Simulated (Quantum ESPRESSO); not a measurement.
**PtRh under changes of volume**

One of the cells (14.557 Å³/atom); the others are scaled copies at fixed shape and fractional positions:

```
CELL_PARAMETERS angstrom
1.37026 0.79112 4.47624
-1.37026 0.79112 4.47624
0.00000 -1.58224 4.47624
ATOMIC_POSITIONS crystal
Pt 0.00000 0.00000 0.00000
Rh 0.50000 0.50000 0.50000
```

The cell comes from a database or a generator and needn't be the stable form of this composition.

```yaml
Program: Quantum ESPRESSO 7.5
Functional: PBE
Potentials_or_basis: SSSP 1.3 efficiency PBE
Cutoff: 816 eV
Density_cutoff: 5987 eV
k_mesh: 11 × 11 × 11
Occupations: fermi-dirac, width 0.05 eV
Spin: no spin polarisation
```

```tsv
volume (Å³/atom)	energy over the lowest point (meV/atom)	pressure (GPa)
13.684	?	?
13.975	44.31	17.2
14.266	18.48	10.5
14.557	4.16	4.6
14.848	0.00	-0.7
15.140	4.84	-5.3
15.431	17.61	-9.4
```

Task: What does the run at 13.684 Å³/atom give?

Result: Energy over the lowest point 83.08 meV/atom; pressure 24.8 GPa.

Worked out: A Birch-Murnaghan fit of order 3 (a polynomial in V^(-2/3)) to the other rows has its minimum at 14.83 Å³/atom with B0 = V·E''(V) = 253 GPa and B' = 5.3 at fixed shape and positions, which overstates the stiffness. It gives 83.16 meV/atom at 13.684 Å³/atom, against the run's 83.08, and -dE/dV = 25.3 GPa, against 24.8.

Energies are extrapolated to zero smearing.

Run times: 7 timed runs behind this (PBE single point; inputs of 2 atoms) took 1.9 to 2.3 min of wall time each (median 2.2 min), on 2 MPI ranks of Arm Neoverse V1. Launch command: `OMP_NUM_THREADS=1 mpirun -n 2 pw.x -nk 2 -in pw.in > pw.out`. The hosts were shared with other jobs, which can slow a run.
